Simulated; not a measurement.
I need a charge-density difference against the sublattices of BaSrO₂, space group P4/mmm. Use the program's Python interface. Level of theory (first run): PBEsol, PAW, cutoff 460 eV, 6×6×4 k-points, Fermi-Dirac smearing of 0.1 eV.

```
Ba Sr O
1.0
     3.84186    0.00000    0.00000
     0.00000    3.84186    0.00000
     0.00000    0.00000    5.42780
Ba Sr O
1 1 2
Direct
  0.50000 0.50000 0.50000
  0.00000 0.00000 0.00000
  0.50000 0.50000 0.00000
  0.00000 0.00000 0.50000
```

`drho_basro2.py`
```python
"""Density of BaSrO2 less that of its sublattices."""

import dft as az
import numpy as np

VECTORS = np.array([
    [3.841857, 0.0, 0.0],
    [0.0, 3.841857, 0.0],
    [0.0, 0.0, 5.427798],
])
SITES = [
    ("Ba", [0.5, 0.5, 0.5]),
    ("Sr", [0.0, 0.0, 0.0]),
    ("O", [0.5, 0.5, 0.0]),
    ("O", [0.0, 0.0, 0.5]),
]


def build(cell):
    crystal = az.Crystal(lattice=az.Lattice.of(cell))
    for symbol, position in SITES:
        crystal = crystal.atom(symbol, position)
    return crystal

# one cutoff and one grid for all runs, so that the fields can be subtracted
def solve(crystal):
    return (
        crystal.calculation()
        .functional("PBEsol")
        .occupations("Fermi-Dirac")
        .basis(460, grid_basis="typed")
        .kpoints(6, 6, 4)
        .density()
        .run(threads=1)
    )


whole = solve(build(VECTORS))
difference = whole.density().channels[0].density_e_per_ang3.copy()
binding = whole.report["free_energy_ev"]
for element in ["Ba", "Sr", "O"]:
    part = az.Crystal(lattice=az.Lattice.of(VECTORS))
    for symbol, position in SITES:
        if symbol == element:
            part = part.atom(symbol, position)
    alone = solve(part)
    difference -= alone.density().channels[0].density_e_per_ang3
    binding -= alone.report["free_energy_ev"]
    print(f"{element} sublattice: {alone.report['n_electrons']:g} electrons, {alone.report['n_iterations']} iterations")

voxel = abs(np.linalg.det(VECTORS)) / difference.size
print(f"energy of the crystal less its unpolarised sublattices: {binding / len(SITES):.4f} eV/atom")
print(f"net charge of the difference {difference.sum() * voxel:.5f} e, charge rearranged {0.5 * np.abs(difference).sum() * voxel:.3f} e")
print(f"extremes {difference.min():.4f} and {difference.max():.4f} e/A^3")
for (symbol, position) in SITES:
    index = tuple(int(round(p * n)) % n for p, n in zip(position, difference.shape))
    print(f"  change of the pseudo-density at the grid point nearest {symbol}: {difference[index]:+.4f} e/A^3")
```

```console
$ python drho_basro2.py
Ba sublattice: 10 electrons, 6 iterations
Sr sublattice: 10 electrons, 6 iterations
O sublattice: 12 electrons, 7 iterations
energy of the crystal less its unpolarised sublattices: -5.3285 eV/atom
net charge of the difference 0.00000 e, charge rearranged 1.089 e
extremes -0.0911 and 0.1880 e/A^3
  change of the pseudo-density at the grid point nearest Ba: -0.0143 e/A^3
  change of the pseudo-density at the grid point nearest Sr: -0.0629 e/A^3
  change of the pseudo-density at the grid point nearest O: -0.0778 e/A^3
  change of the pseudo-density at the grid point nearest O: -0.0727 e/A^3
```

Reading the output:
- The fields are valence quantities on the plane-wave grid; their values near the nuclei depend on the potentials.
- The structure comes from a database of computed cells and needn't be a stable or known phase.
- Charge moved counts every rearrangement, bonding and polarisation too, and is no transfer between atoms; the bare sublattices are artificial references. Values near the nuclei depend on the potentials.
- The whole script took 6.9 s on 1 thread of Arm Neoverse V2 (shared host), peak memory 0.36 GiB.
